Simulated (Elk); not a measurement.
**FeI2 (P-3m1): Fourier components of the computed spin density**

```xyz
3
Lattice="4.0400 0.0000 0.0000 -2.0200 3.4987 0.0000 0.0000 0.0000 6.7500" Properties=species:S:1:pos:R:3 pbc="T T T"
Fe    0.0000    0.0000    0.0000
I     0.0000    2.3325    1.6875
I     2.0200    1.1662    5.0625
```

The geometry is a structure as deposited in COD (the entry's cell lengths or inner coordinates differ somewhat from later room-temperature determinations), held fixed and not relaxed.

Functional, mesh and filling: LDA, 7×7×4 k mesh, Fermi–Dirac smearing of 0.05 eV. Elk is version 11.2.3 with local patches, all-electron APW+lo. Site moments are integrated in spheres about the atoms. Seed fields start moments on Fe1↑, I2↑, I3↑.

Site moments (μB): Fe1 3.41, I2 0.18, I3 0.18. Cell moment 4.00 μB.

F_M is the Fourier component of the spin density over the cell (no orbital part, no thermal factor), F_c that of the electron density; indices refer to the reciprocal vectors of the cell shown.

| h k l | equivalent reflections | sin θ/λ (1/Å) | size of F_M (μB/cell) | size of F_c (e/cell) |
| --- | --- | --- | --- | --- |
| 0 0 0 | 1 | 0.000 | 4.000 | 132.00 |
| 0 0 -1 | 2 | 0.074 | 3.234 | 24.70 |
| 1 0 0 | 6 | 0.143 | 2.719 | 24.08 |
| 0 0 2 | 2 | 0.148 | 2.641 | 69.84 |
| -1 0 1 | 6 | 0.161 | 2.833 | 99.40 |
| 0 -1 1 | 6 | 0.161 | 2.568 | 56.49 |
| 1 -1 -2 | 6 | 0.206 | 2.363 | 61.75 |
| 0 1 2 | 6 | 0.206 | 2.378 | ? |
| 0 0 3 | 2 | 0.222 | 2.247 | 19.09 |
| 2 -1 0 | 6 | 0.248 | 1.953 | 97.32 |
| -2 1 -1 | 12 | 0.258 | 1.877 | ? |
| 1 0 3 | 6 | 0.264 | 1.846 | 84.54 |
| 1 0 -3 | 6 | 0.264 | 1.849 | 48.93 |
| -2 0 0 | 6 | 0.286 | 1.673 | 20.30 |
| 1 -2 -2 | 12 | 0.288 | 1.642 | 57.42 |
| 0 2 1 | 6 | 0.295 | 1.579 | 46.99 |
| -2 0 -1 | 6 | 0.295 | 1.557 | 80.73 |
| 0 0 -4 | 2 | 0.296 | 1.615 | 90.42 |
| 2 -2 -2 | 6 | 0.322 | 1.372 | 51.59 |
| 0 -2 -2 | 6 | 0.322 | 1.345 | 51.79 |
| 0 -1 4 | 6 | 0.329 | 1.379 | 19.46 |
| -1 1 -4 | 6 | 0.329 | 1.372 | 19.39 |
| -1 -1 3 | 12 | 0.333 | 1.300 | 15.81 |
| 0 -2 3 | 6 | 0.362 | 1.141 | 43.51 |
| -2 2 -3 | 6 | 0.362 | 1.130 | 73.30 |
| 0 0 5 | 2 | 0.370 | 1.126 | ? |

**Question.** Fill in "size of F_c (e/cell)" for the row "0 1 2".

**Answer.** 61.79.

**Question.** Give the missing entry: row "0 0 5", column "size of F_c (e/cell)".

**Answer.** 14.58.

**Question.** Fill in "size of F_c (e/cell)" for the row "-2 1 -1".

**Answer.** 17.98.

Elk makes no search for lower states. Spin–orbit coupling is left out although heavy atoms are present. These are results for the start and cell typed. The real compound can order otherwise, in a larger cell, or not at all, since semilocal functionals at zero temperature often overstate magnetism.

The Elk run behind this (3 atoms in its input) needed 70 s on 2 threads of Arm Neoverse V1. The command was `OMP_NUM_THREADS=2 elk`. The host was shared with other jobs.
